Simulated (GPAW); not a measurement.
Input of a GPAW 26.7.0 run:

run.py

```python
from ase import Atoms
from ase.dft.bandgap import bandgap
from ase.io import write
from ase.units import GPa
from gpaw import GPAW, PW

atoms = Atoms(['Ti', 'Ti', 'P', 'P'],
              cell=[[4.2339101657, 0.0, 0.0],
                    [-2.1169550828, 3.6666737608, 0.0],
                    [0.0, 0.0, 4.870924]],
              scaled_positions=[[0.3333333333, 0.6666666667, 0.25],
                                [0.6666666667, 0.3333333333, 0.75],
                                [0.6666666667, 0.3333333333, 0.25],
                                [0.3333333333, 0.6666666667, 0.75]],
              pbc=True)

calc = GPAW(mode=PW(450),
            xc='LDA',
            kpts={'size': (6, 6, 5), 'gamma': True},
            occupations={'name': 'fermi-dirac', 'width': 0.05},
            nbands=33,
            maxiter=120,
            txt='gpaw.txt')
atoms.calc = calc
energy = atoms.get_potential_energy()
forces = atoms.get_forces()
stress = atoms.get_stress()
calc.write('gs.gpw')
write('result.traj', atoms)
print(f'Energy: {energy:.6f} eV')
print('Forces (eV/A):')
print(forces.round(4))
print('Stress (GPa):', (stress / GPa).round(3))
print('Fermi level:', round(calc.get_fermi_level(), 4), 'eV')
print(f'Gap: {bandgap(calc)[0]:.4f} eV, direct: {bandgap(calc, direct=True)[0]:.4f} eV')
```

Potentials or basis: the program's PAW data sets (release 1.2.1) made for this functional, pw.

Launch:

```sh
$ OMP_NUM_THREADS=1 python run.py
```

Q: Estimate the pressure.

A: -6.2 GPa.

Q: Predict the band gap on the k mesh.

A: None (metal or under the smearing width).

Stress tensor (GPa, compression positive):
```
-5.90  0.00  0.00
 0.00 -5.90  0.00
 0.00  0.00 -6.71
```

Caveat: the cutoff is short for stress and forces, so pressures can be off by a GPa or more.

A run of the LDA single point behind this (4 atoms in its input) took 16 s of wall time on one thread of Intel Xeon 6975P-C (Granite Rapids). The host was shared with other jobs, which can slow a run.
